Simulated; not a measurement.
# Cs₂PtC₂: parities and Z2 indices — the program, plane waves and PAW

Space group P-3m1 (No. 164), 5 atoms in the cell of the first input below: a = 5.629 Å, b = 5.629 Å, c = 5.232 Å, α = 90.00°, β = 90.00°, γ = 120.00°.

The structure is a measured one, not always of the ambient phase, with its volume kept and shape and atoms relaxed (pressure 1.2 GPa with this functional, without spin–orbit coupling). Functional: PBE.

Input:

```yaml
crystal:
  lattice:
    - [5.6289232026, 0.0, 0.0]
    - [-2.8144616013, 4.8747904894, 0.0]
    - [0.0, 0.0, 5.2315865494]
  atoms:
    - { symbol: Cs, position: [0.3333333333, 0.6666666667, 0.2724745377] }
    - { symbol: Cs, position: [0.6666666667, 0.3333333333, 0.7275254623] }
    - { symbol: Pt, position: [0.0, 0.0, 0.0] }
    - { symbol: C, position: [0.0, 0.0, 0.3785099761] }
    - { symbol: C, position: [0.0, 0.0, 0.6214900239] }
basis:
  ecutwfc: 420
  ecutrho_ratio: 4
kpoints:
  mp_grid: { grid: [4, 4, 4] }
hamiltonian:
  xc: pbe
scf:
  occupations: { method: gaussian, width: 0.05 }
output:
  forces: true
  stress: true
  eigenvalues: true
  populations: true
  topological_invariants: true
magnetization:
  noncollinear: true
  spin_orbit: true
```

```bash
dft run input.yaml --threads 8 --pin off --max-ram 15360MiB --backend cpu --events-out ev --progress --plain --runs-dir out
```

Time: 120 s on 8 threads of Arm Neoverse N1 (shared host), peak memory 1.4 GiB.

Without spin–orbit coupling the gap on a 6×6×6 mesh is 1.24 eV. With it, in a separate run (self-consistent on 6×6×6, bands on 8×8×8), a gap of 0.86 eV parts the filled from the empty bands (a gap on a mesh is an upper bound, as the edges may lie between its points, so gaps on unlike meshes don't measure the coupling's effect alone). The indices are those of the lowest 44 bands, and their direct separation from the next band is open.

Odd-parity bands among them at the eight time-reversal-invariant momenta (inversion centre at 0.000 0.000 0.000):

| k | odd bands |
| --- | --- |
| 0.0 0.0 0.0 | 20 |
| 0.0 0.0 0.5 | 18 |
| 0.0 0.5 0.0 | 20 |
| 0.0 0.5 0.5 | 18 |
| 0.5 0.0 0.0 | 20 |
| 0.5 0.0 0.5 | 18 |
| 0.5 0.5 0.0 | 20 |
| 0.5 0.5 0.5 | 18 |

Problem. What are the Z2 indices by the rule of Fu and Kane?

Solution. Each Kramers pair counts once, so δ = (−1)^(odd bands / 2): +, −, +, −, +, −, +, −. The product of all eight gives ν0, the products over the planes k_i = 1/2 the weak indices: (0;000). The Wilson-loop planes give (0;000).

Problem. The cell is scaled in volume by 0.96 and 1.05 with the atoms carried along. Do the indices change?

Solution. No.

| volume ratio | pressure with spin–orbit coupling (GPa) | smallest direct separation sampled (eV) | at k | separation | Z2 |
| --- | --- | --- | --- | --- | --- |
| 0.96 | 3.5 | 0.826 | 0.00 0.00 -0.50 | open | (0;000) |
| 1.00 | 1.1 | 0.887 | 0.00 0.00 -0.50 | open | (0;000) |
| 1.05 | -1.3 | 0.957 | 0.00 0.00 -0.50 | open | (0;000) |

Caveats: Kohn–Sham gaps are too small; Z2 indices don't see topology that rests on crystal symmetry, and an even number of inversions cancels; atoms feel forces of up to 0.67 eV/Å at volume ratio 0.96; atoms feel forces of up to 0.89 eV/Å at volume ratio 1.05.

The indices are trivial although δ alternates in sign, because the sign depends only on the third component of k and so cancels in every product. The alternation needs no band inversion. The C₂ unit is centred half a cell along the chain from the Pt inversion centre, so the parities of its states swap between the two planes. A closed-shell acetylide dianion has one more odd than even occupied valence orbital, and with each level doubled by spin this accounts for the drop from 20 to 18 odd bands. The counts are thus those expected of Cs⁺, d¹⁰ Pt and C₂²⁻, an ordinary filled-shell insulator despite the heavy Pt.

The smallest sampled separation grows steadily with volume, from 0.826 to 0.957 eV, probably because weaker overlap narrows the bands on either side of the gap. Compression therefore works towards closure, but doesn't reach it in the range computed. Agreement with the ionic parity count doesn't measure the charge on Pt or rule out strong Pt–C covalency, since hybridisation within an open gap leaves these parities unchanged.
